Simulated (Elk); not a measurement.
**YbZn: Kohn–Sham core eigenvalues**

```xyz
2
Lattice="3.6118 0.0000 0.0000 0.0000 3.6118 0.0000 0.0000 0.0000 3.6118" Properties=species:S:1:pos:R:3 pbc="T T T"
Yb    0.0000    0.0000    0.0000
Zn    1.8059    1.8059    1.8059
```

Atoms are numbered in the order listed.

Conventional cell: a = 3.612 Å, b = 3.612 Å, c = 3.612 Å, α = 90.00°, β = 90.00°, γ = 90.00°. Yb (atom 1) has 8 Zn at 3.13 Å as nearest neighbours. Zn (atom 2) is surrounded by 8 Yb at 3.13 Å.

The cell is the one relaxed in the Materials Project (mp-1703), not relaxed further here; entries there can be hypothetical.

Where the f shell is localised, expect the real compound to differ from this run without U.

Level of theory: DFT, PBE, all-electron APW+lo, Dirac cores, scalar-relativistic bands (Elk 11.2.3 with local patches).

The runs use a Γ-centred 9×9×9 k mesh, Fermi–Dirac smearing of 0.0272 eV, R·Kmax = 8 on the mean sphere radius, lmax = 10, no spin polarisation; no run of a second program bears this one out, and levels, gaps and moments can depend on Elk's basis and start.

Levels are Kohn–Sham eigenvalues in eV below the Fermi level. Cores are solved by the Dirac equation on point nuclei, without Breit or QED terms; the bands are scalar-relativistic. These are initial-state values: measured binding energies are usually larger (except deep s levels of the heaviest atoms), while splittings and shifts carry over better.

Yb1 (sphere radius 2.80 bohr, 68.32 e inside): 1s 61166.9, 2s 10355.1, 2p1/2 9875.6, 2p3/2 8828.5, 3s 2332.4, 3p1/2 2121.1, 3p3/2 1898.84, 3d3/2 1539.72, 3d5/2 1491.17, 4s 457.08, 4p1/2 371.60, 4p3/2 321.25, 4d3/2 180.79, 4d5/2 171.62
Zn2 (sphere radius 2.40 bohr, 28.89 e inside): 1s 9520.3, 2s 1154.94, 2p1/2 1016.71, 2p3/2 992.84, 3s 126.04

(1) What are the spin–orbit splittings of the core shells of Zn2?

Shifts from these values (positive: deeper below the Fermi level) under changes of the run:

```json
{"change": "volume scaled by 0.97", "Yb1 1s (eV)": "+0.01", "Yb1 4d5/2 (eV)": "+0.02", "Zn2 1s (eV)": "+0.02", "Zn2 3s (eV)": "+0.03"}
{"change": "volume scaled by 0.9405", "Yb1 1s (eV)": "+0.01", "Yb1 4d5/2 (eV)": "+0.03", "Zn2 1s (eV)": "+0.04", "Zn2 3s (eV)": "+0.06"}
{"change": "volume scaled by 1.03", "Yb1 1s (eV)": "-0.01", "Yb1 4d5/2 (eV)": "-0.02", "Zn2 1s (eV)": "-0.02", "Zn2 3s (eV)": "-0.02"}
{"change": "volume scaled by 1.06", "Yb1 1s (eV)": "-0.02", "Yb1 4d5/2 (eV)": "-0.03", "Zn2 1s (eV)": "-0.04", "Zn2 3s (eV)": "-0.05"}
```

## Answers

(1) 2p 23.9 eV.

Run times: 5 timed runs behind this (inputs of 2 atoms) took 37 to 69 s of wall time each (median 44 s), on one thread of Arm Neoverse N1 or Arm Neoverse V1 (where recorded). Launch command of the longest: `OMP_NUM_THREADS=1 elk`. Some hosts were shared with other jobs, which can slow a run.
